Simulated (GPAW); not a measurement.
The system is YN.

```
Y N
1.0
     0.00000    2.43850    2.43850
     2.43850    0.00000    2.43850
     2.43850    2.43850    0.00000
Y N
1 1
Direct
  0.00000 0.00000 0.00000
  0.50000 0.50000 0.50000
```

| Item | Value |
| --- | --- |
| Program | GPAW 26.7.0 |
| Task | relaxation of cell and atoms |
| Functional | PBEsol |
| Potentials or basis | PAW data sets generated in the run's folder for this functional |
| Cutoff | 800 eV |
| Basis | pw |
| k mesh | 9 × 9 × 9 |
| Occupations | fermi-dirac, width 0.05 eV |
| Spin | no spin polarisation |

At the start: pressure -3.2 GPa; volume 14.50 Å³/atom.

How do energy, volume and symmetry change on relaxing?

Over 3 steps the energy falls by 2.0 meV/atom and the volume is 14.22 Å³/atom (-1.9 %); space group Fm-3m (No. 225, to 0.05 Å).

The path:
```csv
step,energy change (eV),largest force (eV/Å),pressure (GPa),volume (Å³)
1,0.0000,0.0000,-3.22,29.00
2,-0.0026,0.0000,-2.21,28.82
3,-0.0041,0.0000,0.05,28.44
```

Final structure:
```
Y N
1.0
     0.00000    2.42261    2.42261
     2.42261    0.00000    2.42261
     2.42261    2.42261    0.00000
Y N
1 1
Direct
  0.00000 0.00000 0.00000
  0.50000 0.50000 0.50000
```

Caveat: the real-space grid changes only in steps as the cell moves.

Cost: the PBEsol cell relaxation behind this (2 atoms in its input) needed 54 s of wall time on one thread of Arm Neoverse V2. The host was shared, so the time is rough.
